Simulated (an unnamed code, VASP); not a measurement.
**Cross-check of TlNiF3 between VASP and the unnamed code**

One calculation is typed for both programs; each brings its own data sets. How far apart do they land? The cell is taken from a series of runs on this material, whose earlier steps may have relaxed, scaled, displaced or heated it; both programs get it as it stands.

Program: the unnamed code. Level of theory: plane waves, with VASP 6.6.1 beside it; r2SCAN. Results are calculated unless marked as measured.

## Step 1: The structure

Symmetry: Pm-3m, No. 221, cubic system. Conventional cell: a = 4.087 Å, b = 4.087 Å, c = 4.087 Å, α = 90.00°, β = 90.00°, γ = 90.00°. Tl has 12 F at 2.89 Å nearest. Nearest to Ni lie 6 F at 2.04 Å. Nearest to F lie 2 Ni at 2.04 Å. Farther neighbours and most contacts between anions are not listed.

## Step 2: unnamed code: relaxation of cell and atoms, r2SCAN

The unnamed code runs on its default PAW (the set named soft_2) files.

The relaxed volume is the usual yardstick between codes: in a stiff, nearly cubic crystal its relative difference is about their pressure difference at one cell divided by the bulk modulus.

input.yaml reads:

```yaml
crystal:
  lattice:
    - [4.0873575233, 0.0, 0.0]
    - [0.0, 4.0873575233, 0.0]
    - [0.0, 0.0, 4.0873575233]
  atoms:
    - { symbol: Tl, position: [0.5, 0.5, 0.5] }
    - { symbol: Ni, position: [0.0, 0.0, 0.0], spin: 2.0 }
    - { symbol: F, position: [0.5, 0.0, 0.0] }
    - { symbol: F, position: [0.0, 0.5, 0.0] }
    - { symbol: F, position: [0.0, 0.0, 0.5] }
kpoints:
  mp_grid: { grid: [6, 6, 6] }
hamiltonian:
  xc: r2scan
scf:
  occupations: { method: gaussian, width: 0.02 }
output:
  forces: true
  stress: true
  eigenvalues: true
  populations: true
magnetization:
  spin_polarized: true
relax:
  adjacent_minimum: "off"
  f_tol: 0.005
  max_steps: 60
  cell: { stress_tol: 0.03 }
```

The run is started by

```bash
$ dft run input.yaml --threads 8 --pin off --max-ram 16384MiB --backend cpu --events-out ev --progress --plain --runs-dir out
```

Numbers of over 12 decimals in the logs are rounded to 6 here.

Output:

```text
Engine: dft, aarch64-unknown-linux-gnu
Pseudopotentials: kind: paw
Pseudopotential: Tl, paw, valence charge 13, recommended cutoff 500 eV (meta_gga), Tl.paw
Pseudopotential: Ni, paw, valence charge 18, recommended cutoff 500 eV (meta_gga), Ni.paw
Pseudopotential: F, paw, valence charge 7, recommended cutoff 500 eV (meta_gga), F.paw
Functional definition: r2SCAN
  parameter k0 = 0.174
  parameter k1 = 0.065
  parameter a1 = 4.9479
  exchange = r2scan_x(k0 = k0, k1 = k1, a1 = a1)
  correlation = r2scan_c
Crystal: 5 atoms, lattice volume = 68.285 Å³
Basis set: ecut = 500 eV, 1743 PW (Γ), exchange–correlation on 120×120×120 points (64 copies of the dense FFT grid, shifted against one another)
Bands: 33, of which v1, the nominal top of the filled ones, is band 26 counted from 1 (25 counted from 0)
Symmetry: 48 space group operations
Space group: Pm-3m (ITA 221), of the structure as read, at distance tolerance 4.1e-5 Å
Magnetic group: BNS 221.92 (UNI 1594), of the structure as read, at distance tolerance 4.1e-5 Å
k-points: 20 of 216
Non-local potential: Tl, projectors of the file, l = 0: 2, l = 1: 2, l = 2: 2, l = 3: 1
Non-local potential: Ni, projectors of the file, l = 0: 3, l = 1: 2, l = 2: 3, l = 3: 1
Non-local potential: F, projectors of the file, l = 0: 2, l = 1: 2, l = 2: 1
PAW form: soft (Blöchl's): semilocal exchange-correlation on the pseudo side does not see the compensation charge
PAW frozen core: Tl, regenerated for the run's functional (the file was generated under x = pbe(κ = 0.804, μ = 0.219515), c = pbe(β = 0.066725))
PAW frozen core: Ni, regenerated for the run's functional (the file was generated under x = pbe(κ = 0.804, μ = 0.219515), c = pbe(β = 0.066725))
PAW frozen core: F, regenerated for the run's functional (the file was generated under x = pbe(κ = 0.804, μ = 0.219515), c = pbe(β = 0.066725))
PAW one-centre angular grid: Tl, 590 points (default); XC on 160 Gauss nodes
PAW one-centre angular grid: Ni, 590 points (default); XC on 160 Gauss nodes
PAW one-centre angular grid: F, 302 points (default); XC on 160 Gauss nodes
Initial density: superposition of atomic densities (chi_scale 0.1, normalization cell, long waves kept (reshape's long-wave potential 0.05 eV rms))
Starting moments: Σ|m| = 2 μB on 1 of 5 sites
Initial wavefunctions: pseudopotential atomic-orbital guess
Functional: x = r2scan, c = r2scan; τ floored in thin density (d = 2e-4 eV/Å³)
SCF iter   1: F=—  HF=-19739.901139 eV  |F-HF|=—  |Δ(HF+E_count)|=         —  Δρ=2.07e-1 (↑1.08e-1 ↓2.07e-1)  dr2=5.00e1  dr2_τ=1.66e-1  dr2_m=2.15e0  M=1.392 μB ∫|m|=1.397 μB  β_m=0.98  ethr=3.10e-3  ⟨swp⟩=6.4  Hψ=5441  notcnv=0
Mixer restart at iter 1: flushing history
preconditioner: auto → Kerker (q_TF=auto, 2.607 Å⁻¹)  [metal: Δε(μ)=0.012 eV  Ē_g=15.306 eV  σ=0.020 eV  W_gap=0.32  n_scr=18 (ndim 8)  ℏωp=29.8 eV  f_vac=0.000  D(μ)=5.63/eV (n_scr^D=80)]
spin=Collinear: Kerker preconditioning applied to the charge; magnetization (m = ρ↑ − ρ↓) channel mixes plain (no charge-response kernel on spin).
SCF iter   2: F=—  HF=-19734.605773 eV  |F-HF|=—  |Δ(HF+E_count)|=    5.30e0  Δρ=7.07e-2 (↑7.07e-2 ↓5.45e-2)  dr2=4.97e0  dr2_τ=1.11e-1  dr2_m=1.36e0  M=1.917 μB ∫|m|=1.954 μB  β_m=0.56  ethr=3.10e-3  ⟨swp⟩=3.5  Hψ=3265  notcnv=0  defer=88  κ⁻¹=1.0e0(r=1)
SCF iter   3: F=—  HF=-19734.882355 eV  |F-HF|=—  |Δ(HF+E_count)|=   2.77e-1  Δρ=4.01e-2 (↑4.01e-2 ↓3.64e-2)  dr2=1.88e0  dr2_τ=1.26e-2  dr2_m=5.00e-1  M=2.000 μB ∫|m|=2.049 μB  β_m=1.00  ethr=3.10e-3  ⟨swp⟩=2.1  Hψ=2883  notcnv=0  defer=84  κ⁻¹=2.7e-2(r=2)
SCF iter   4: F=—  HF=-19734.910979 eV  |F-HF|=—  |Δ(HF+E_count)|=   2.86e-2  Δρ=1.36e-2 (↑1.36e-2 ↓1.33e-2)  dr2=4.73e-1  dr2_τ=3.76e-3  dr2_m=4.57e-3  M=2.000 μB ∫|m|=2.051 μB  β_m=1.00  ethr=3.10e-3  ⟨swp⟩=2.6  Hψ=2882  notcnv=0  defer=84  κ⁻¹=2.3e-3(r=3)
SCF iter   5: F=—  HF=-19735.062982 eV  |F-HF|=—  |Δ(HF+E_count)|=   1.52e-1  Δρ=8.41e-3 (↑7.15e-3 ↓8.41e-3)  dr2=1.99e-1  dr2_τ=7.10e-4  dr2_m=1.88e-3  M=2.000 μB ∫|m|=2.042 μB  β_m=1.00  ethr=9.09e-4  ⟨swp⟩=2.8  Hψ=2637  notcnv=0  defer=84  κ⁻¹=1.1e-3(r=4)
SCF iter   6: F=—  HF=-19735.067384 eV  |F-HF|=—  |Δ(HF+E_count)|=         —  Δρ=6.10e-3 (↑4.90e-3 ↓6.10e-3)  dr2=8.65e-2  dr2_τ=4.95e-4  dr2_m=9.03e-4  M=2.000 μB ∫|m|=2.036 μB  β_m=1.00  ethr=3.83e-4  ⟨swp⟩=3.0  Hψ=2665  notcnv=0  defer=84
Mixer restart at iter 6: flushing history
SCF iter   7: F=—  HF=-19735.067260 eV  |F-HF|=—  |Δ(HF+E_count)|=   1.24e-4  Δρ=4.21e-3 (↑4.17e-3 ↓4.21e-3)  dr2=6.24e-2  dr2_τ=2.93e-4  dr2_m=3.70e-6  M=2.000 μB ∫|m|=2.036 μB  β_m=1.00  ethr=1.66e-4  ⟨swp⟩=1.5  Hψ=1427  notcnv=0  defer=84  κ⁻¹=1.0e0(r=1)
[...]
SCF iter   4: F=—  HF=-19735.051270 eV  |F-HF|=—  |Δ(HF+E_count)|=   1.88e-7  Δρ=5.94e-6 (↑5.35e-6 ↓5.94e-6)  dr2=8.71e-8  dr2_τ=4.91e-10  dr2_m=2.93e-9  M=2.000 μB ∫|m|=2.033 μB  β_m=1.00  ethr=3.89e-10  ⟨swp⟩=1.7  Hψ=1367  notcnv=0  κ⁻¹=6.7e-3(r=3)
[...]
SCF iter   6: F=-19735.051270 eV  HF=-19735.051270 eV  |F-HF|=2.19e-9  |Δ(HF+E_count)|=   5.94e-9  Δρ=1.69e-6 (↑1.34e-6 ↓1.69e-6)  dr2=2.36e-9  dr2_τ=5.74e-11  dr2_m=1.70e-10  M=2.000 μB ∫|m|=2.033 μB  ethr=8.16e-12  ⟨swp⟩=2.1  Hψ=4603  notcnv=0
[...]
spin=Collinear: Resta preconditioning applied to the charge; magnetization (m = ρ↑ − ρ↓) channel mixes plain (no charge-response kernel on spin).
SCF iter   2: F=—  HF=-19735.051270 eV  |F-HF|=—  |Δ(HF+E_count)|=   1.46e-6  Δρ=5.25e-6 (↑7.29e-7 ↓5.25e-6)  dr2=1.25e-8  dr2_τ=4.14e-10  dr2_m=3.99e-9  M=2.000 μB ∫|m|=2.033 μB  β_m=1.00  ethr=7.39e-11  ⟨swp⟩=2.5  Hψ=2378  notcnv=0  κ⁻¹=1.0e0(r=1)
SCF iter   3: F=—  HF=-19735.051270 eV  |F-HF|=—  |Δ(HF+E_count)|=   4.18e-9  Δρ=2.40e-6 (↑6.33e-7 ↓2.40e-6)  dr2=3.94e-9  dr2_τ=3.82e-11  dr2_m=6.67e-10  M=2.000 μB ∫|m|=2.033 μB  β_m=1.00  ethr=2.41e-11  ⟨swp⟩=2.0  Hψ=2007  notcnv=0  κ⁻¹=3.0e-3(r=2)
SCF iter   4: F=—  HF=-19735.051270 eV  |F-HF|=—  |Δ(HF+E_count)|=   1.93e-9  Δρ=6.93e-7 (↑4.64e-7 ↓6.93e-7)  dr2=7.68e-10  dr2_τ=9.79e-12  dr2_m=4.40e-11  M=2.000 μB ∫|m|=2.033 μB  β_m=1.00  ethr=7.59e-12  ⟨swp⟩=2.0  Hψ=1940  notcnv=0  κ⁻¹=5.4e-4(r=3)
SCF iter   5: F=—  HF=-19735.051270 eV  |F-HF|=—  |Δ(HF+E_count)|=   1.07e-9  Δρ=1.52e-6 (↑3.97e-7 ↓1.52e-6)  dr2=1.16e-9  dr2_τ=4.84e-12  dr2_m=2.08e-10  M=2.000 μB ∫|m|=2.033 μB  β_m=1.00  ethr=1.48e-12  ⟨swp⟩=2.0  Hψ=2358  notcnv=0  κ⁻¹=7.0e-5(r=4)
SCF iter   6: F=—  HF=-19735.051270 eV  |F-HF|=—  |Δ(HF+E_count)|=  2.87e-10  Δρ=4.86e-7 (↑1.47e-7 ↓4.86e-7)  dr2=1.44e-10  dr2_τ=3.37e-13  dr2_m=1.97e-11  M=2.000 μB ∫|m|=2.033 μB  β_m=1.00  ethr=1.48e-12  ⟨swp⟩=2.0  Hψ=2336  notcnv=0  κ⁻¹=6.9e-6(r=5)
SCF iter   7: F=—  HF=-19735.051270 eV  |F-HF|=—  |Δ(HF+E_count)|=  3.27e-11  Δρ=1.16e-7 (↑5.81e-8 ↓1.16e-7)  dr2=1.24e-11  dr2_τ=5.47e-14  dr2_m=7.87e-13  M=2.000 μB ∫|m|=2.033 μB  β_m=1.00  ethr=1.00e-12  ⟨swp⟩=2.0  Hψ=1477  notcnv=0  κ⁻¹=3.8e-6(r=6)
SCF iter   8: F=-19735.051270 eV  HF=-19735.051270 eV  |F-HF|=7.28e-12  |Δ(HF+E_count)|=  2.18e-11  Δρ=8.68e-8 (↑3.24e-8 ↓8.68e-8)  dr2=3.42e-12  dr2_τ=2.10e-14  dr2_m=5.52e-13  M=2.000 μB ∫|m|=2.033 μB  ethr=1.00e-12  ⟨swp⟩=4.1  Hψ=5805  notcnv=0
SCF 3 converged in 8 iterations: F = -19735.051270 eV  dr2 = 3.42e-12
relax step   3: F+E_penalty+E_count = -19735.05126965 eV  Δ(F+E_penalty+E_count) = -5.311e-10 eV  max|allowed force component| = 6.179e-30 eV/Å  Δτ_max = 0.0000 Å  P = +0.014 GPa  Ω = 68.306 Å³  stress off target by 1.36e-2 GPa  SCF on the basis re-selected at this cell (its energy is not comparable with the rows above)  (8 SCF iters)
basis re-selected at this cell: Δ(F+E_penalty+E_count) = -5.311e-10 eV, ΔP = -0.000 GPa vs the last step (what re-selecting the basis moved, of the pressure what is left beyond the Pulay correction that the steps carried, after the strain that the cell walked since its last selection, with what the two solves' SCF thresholds leave and, on support functions, any second-order correction that the steps lacked; it is no  [...]
SCF converged after 8 iterations
Stability not checked: this state was not tested for a lower state beside it, because the mixer in use, unlike msr1, does not test its closes by its own steps (another_mixer; see scf.mixing.algorithm and scf.lower_state_search)
Magnetization: 2.0000 μB (27.0000 up, 25.0000 down)
Absolute magnetization: 2.0307 μB (∫|ρ↑−ρ↓|, with the PAW one-centre terms)
Spin contamination: 0.0018 ħ² per cell (⟨S²⟩ above its minimum at these occupations)
Per-site moments (μB) at R_I (Å): [(-0.00146521, 1.192329), (1.753571, 0.843104), (0.062748, 0.843104), (0.062748, 0.843104), (0.062748, 0.843104)]
Free energy (F): -19735.051270 eV
Harris-Foulkes:  -19735.051270 eV  (|F-HF|=7.28e-12)
Internal energy: -19735.051270 eV  (E = F + TS)
E sigma→0 (E₀):  -19735.051270 eV
Fermi energy:    8.017690 eV
--- Per-component energies (eV) ---
  E_band       = -568.780895
  E_kinetic    = 1228.823578
  E_local      = -7282.053543  (includes V_loc(G=0)·N_el)
  E_nonlocal   = 1186.805040
  E_hartree    = 2958.943646
  E_xc         = -533.483482
  E_vxc        = -617.589895  (∫ρ·V_xc dr)
  E_paw        = -12445.828153  (= ΣΔE_a)
  E_vpaw       = -1047.623991  (= ΣTr[D̂ρ^β])
  E_aug_tail   = 0.003035  (compensation charges beyond the density's cutoff)
  E_vtau       = 44.967443  (kinetic-family band-sum trace: ∫τ·v_τ [+ j·A + Jᵃ·Aᵃ] dr)
  E_ewald      = -4848.906909
  E_core_change = 0.645518  (= ΣΔE_core)
  E_smearing   = -0.000000  (= −TS)
  E_closure    = -0.000000  (closes the sum)
  Σ components = -19735.051270   (vs F -19735.051270, Δ=0.00e0)
--- Forces (eV/Å), atoms counted from 1 ---
  atom   1  Tl     0.00000000    -0.00000000    -0.00000000
  atom   2  Ni     0.00000000    -0.00000000     0.00000000
  atom   3  F      0.00000000     0.00000000     0.00000000
  atom   4  F     -0.00000000     0.00000000     0.00000000
  atom   5  F     -0.00000000     0.00000000     0.00000000
  max |Σ_I F_I| component: 1.12e-29 eV/Å
--- Stress (GPa, compression-positive) ---
        0.013558       0.000000      -0.000000
        0.000000       0.013558       0.000000
       -0.000000       0.000000       0.013558
  P = ⅓ Tr σ = 0.0136 GPa (0.136 kbar)
--- Band table (eV; the first three rows and the last of 40) ---
  k-point 0 ↑: bands = [... 22 lower, 3.8913, 3.8913, 4.8345, 4.8345, 4.8345, 13.3438, 15.7798, 15.7798, ... 3 higher]
  k-point 1 ↑: bands = [... 22 lower, 4.2472, 4.8335, 4.8811, 5.0384, 5.0384, 13.1319, 15.0864, 15.6851, ... 3 higher]
  k-point 2 ↑: bands = [... 22 lower, 4.8315, 4.9601, 5.3385, 5.3385, 5.8841, 11.8556, 15.4905, 15.4905, ... 3 higher]
  k-point 19 ↓: bands = [... 22 lower, 6.5144, 6.5144, 6.5144, 10.7832, 10.7832, 14.1263, 14.1263, 14.1263, ... 3 higher]
--- Relaxed structure (2 steps of the walk, 2 accepted, 1 SCFs on fresh bases) ---
  F+E_penalty+E_count = -19735.05126965 eV   max|allowed force component| = 6.179e-30 eV/Å   (the final SCF, on the basis selected at the relaxed cell)
  cell:  # Å, volume = 68.3064 Å³
    - [4.087777, 0, 0.0]
    - [0, 4.087777, 0]
    - [0.0, 0, 4.087777]
  atoms:
    - { symbol: Tl, position: [0.5, 0.5, 0.5] }
    - { symbol: Ni, position: [0, 0, 0] }
    - { symbol: F, position: [0.5, 0, 0] }
    - { symbol: F, position: [0, 0.5, 0] }
    - { symbol: F, position: [0, 0, 0.5] }
--- Löwdin populations: 5 sites ---
  site symbol       q [e]    m [muB]
     0     Tl     12.5343    -0.0032
     1     Ni     16.5691     1.7724
     2      F      7.5918     0.0756
     3      F      7.5918     0.0756
     4      F      7.5918     0.0756
  spilling = 0.002333 (of n_electrons = 52.000000)
```

The job ended after 8.6 s (8 threads of Arm Neoverse V1, shared host; peak memory 0.63 GiB).

The column dr2 measures how far the density is from self-consistency, as an energy; F and HF (Harris–Foulkes) agree once it is small.

(Part 1 of 2 ends here.)

[Lines on the potential files, build, host, timing and source positions are cut from VASP's logs without a mark.]

[Logs are printed without paths, hosts, clocks, repeated set-up lines and the standing remarks that a program may print on its own settings, such as how far it seeks lower states.]

[Hosts, paths, dates, database ids (printed as entryN), source tags and the programs' standing remarks are cut or masked in the printed files.]

[VASP runs that did not converge can be left out without a line of their own.]
